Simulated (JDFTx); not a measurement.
AlP:

```xyz
2
Lattice="0.0000 2.7255 2.7255 2.7255 0.0000 2.7255 2.7255 2.7255 0.0000" Properties=species:S:1:pos:R:3 pbc="T T T"
P     4.0882    4.0882    4.0882
Al    0.0000    0.0000    0.0000
```

Base run:

```yaml
Program: JDFTx 1.7.0 (patched build)
Functional: BLYP
Potentials_or_basis: PseudoDojo-SR-PBE-0.5-standard
Cutoff: 599 eV
Density_cutoff: 4789 eV
k_mesh: 8 × 8 × 8
Occupations: fermi-dirac, width 0.05 eV
Spin: no spin polarisation
```

Its results: band gap on the k mesh 1.84 eV, indirect (least direct gap 3.52 eV); pressure 5.9 GPa.

Question: After a change of settings the same cell gave: band gap on the k mesh 2.64 eV, indirect (least direct gap 3.88 eV); pressure -10.9 GPa. Which change was it?
A. functional from BLYP to PBE; density cutoff from 4789 eV to 2395 eV
B. functional from BLYP to PBE
C. functional from BLYP to HLE16
D. functional from BLYP to HSE06; cutoff from 599 eV to 490 eV; density cutoff from 4789 eV to 3918 eV; k mesh from 8 × 8 × 8 to 4 × 4 × 4

Answer: C.

Caveats: the empty levels aren't tightly converged; the potentials were made for another functional, which shifts forces and pressure; the potentials were made for a functional far from this one (some runs).

The runs don't all hold the same shells in valence.

Time and hardware: 9 timed runs behind this (inputs of 2 atoms) took 10 s to 15 min of wall time each (median 22 s), on one thread of various Arm Neoverse and Intel Xeon processors. Of these: BLYP single point, 21 s; HLE16 single point, 22 s; PBE single point (2 runs), 20 to 24 s each; HSE06 single point, 15 min. Each time covers all that its run computed. The hosts were shared with other jobs, which can slow a run.
